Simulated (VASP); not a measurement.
# Settings for MnS: spin and orbital moments with spin-orbit coupling

MnS, Fm-3m (no. 225), 4 atoms in the cell. PBEsol, DFT+U, spin-orbit coupling; PAW potentials Mn_pv, S (PBE set). VASP 6.6.1.

Wanted: orbital moments along the spin within 0.02 muB; sizes of the spin moments within 0.02 muB.

U: 4 eV on Mn d; LDAUTYPE: 2.

POSCAR:
```
MnS
1.0
    0.0000000000      2.6045000000      2.6045000000
    2.6045000000      0.0000000000      2.6045000000
    2.6045000000      5.2090000000     -2.6045000000
Mn S
2 2
Direct
    0.0000000000      0.0000000000      0.0000000000
    0.0000000000      0.5000000000      0.5000000000
    0.5000000000      0.7500000000      0.2500000000
    0.5000000000      0.2500000000      0.7500000000
```

The series start from Symmetry (ISYM): -1; Electronic algorithm: All; Density mixing: linear for magnets; LMAXMIX: 4; Cutoff (eV): 430; Smearing width (eV): 0.05; k-point spacing (1/Å): 0.45. Each series keeps the choices made before it, and each single choice may use up half of a tolerance.

## Symmetry (ISYM)

| Symmetry (ISYM) | Orbital moments along the spin, largest deviation (muB) | Sizes of the spin moments, largest deviation (muB) | SCF iterations | Time (s) |
|---|---|---|---|---|
| -1 | 0.000 | 0.000 | 27 | 138 |
| 2 | 0.000 | 0.000 | 28 | 78 |

Chosen: 2, the fastest of those that stay within half of the tolerance.

## Electronic algorithm

| Electronic algorithm | Orbital moments along the spin, largest deviation (muB) | Sizes of the spin moments, largest deviation (muB) | SCF iterations | Time (s) |
|---|---|---|---|---|
| All | 0.000 | 0.000 | 28 | 78 |
| Normal | 0.000 | 0.000 | 36 | 86 |
| Fast | 0.000 | 0.000 | 34 | 99 |

Chosen: All; no other choice that stays within half of the tolerance saves 30 % of the time.

## Cutoff (eV)

| Cutoff (eV) | Orbital moments along the spin, largest deviation (muB) | Sizes of the spin moments, largest deviation (muB) | SCF iterations | Time (s) |
|---|---|---|---|---|
| 300 | 0.000 | 0.004 | 38 | 58 |
| 360 | 0.000 | 0.002 | 26 | 43 |
| 430 | 0.000 | 0.000 | 28 | 78 |
| 520 | 0.000 | 0.000 | 36 | 101 |
| 600 (reference) | 0.000 | 0.000 | 26 | 88 |

Chosen: 300, the loosest value from which every tighter one stays within half of the tolerance.

The chosen value ran slower here than the next tighter one.

## Smearing width (eV)

| Smearing width (eV) | Orbital moments along the spin, largest deviation (muB) | Sizes of the spin moments, largest deviation (muB) | SCF iterations | Time (s) |
|---|---|---|---|---|
| 0.2 | 0.000 | 0.000 | 38 | 59 |
| 0.1 | 0.000 | 0.000 | 38 | 58 |
| 0.05 | 0.000 | 0.000 | 38 | 58 |
| 0.02 (reference) | 0.000 | 0.000 | 38 | 58 |

Chosen: 0.2.

The looser choice saves no time here (59 s against 58 s for 0.02).

## k-point spacing (1/Å)

| k-point spacing (1/Å) | Orbital moments along the spin, largest deviation (muB) | Sizes of the spin moments, largest deviation (muB) | SCF iterations | Time (s) |
|---|---|---|---|---|
| 0.6 | 0.000 | 0.001 | 23 | 23 |
| 0.45 | 0.000 | 0.000 | 38 | 59 |
| 0.33 | 0.000 | 0.000 | 26 | 94 |
| 0.25 (reference) | 0.000 | 0.000 | 27 | 192 |

Chosen: 0.6.

## All choices together

| Input | Orbital moments along the spin, largest deviation (muB) | Sizes of the spin moments, largest deviation (muB) | Time (s) |
|---|---|---|---|
| chosen settings | 0.000 | 0.005 | 23 |
| reference settings throughout | 0.000 | 0.000 | 870 |

The tolerance is met.

Values of the reference run: Orbital moments along the spin: 0.001, 0.001, 0, 0 μB; Sizes of the spin moments: 4.499, 4.499, 0, 0 μB.

## The input

INCAR:
```
ALGO = All
AMIX = 0.2
AMIX_MAG = 0.8
BMIX = 1E-4
BMIX_MAG = 1E-4
EDIFF = 1E-7
ENCUT = 300
GGA = PS
GGA_COMPAT = False
ISMEAR = 0
ISYM = 2
LASPH = True
LCHARG = False
LDAU = True
LDAUJ = 0 0
LDAUL = 2 -1
LDAUPRINT = 1
LDAUTYPE = 2
LDAUU = 4 0
LMAXMIX = 4
LORBIT = 11
LORBMOM = True
LREAL = False
LSORBIT = True
LWAVE = False
MAGMOM = 0 0 5 0 0 -5 0 0 0 0 0 0
NBANDS = 58
NELM = 200
PREC = Accurate
SIGMA = 0.2
```

KPOINTS:
```
Automatic mesh
0
Gamma
  4 4 2
  0 0 0
```

Commands:
```
cat potpaw_PBE.64/Mn_pv/POTCAR potpaw_PBE.64/S/POTCAR > POTCAR
mpirun -np 4 vasp_ncl > vasp.out
```

The chosen input took VASP 6.6.1 23 s on 4 cores (AMD EPYC 9R45 (Zen 5)), a shared host.
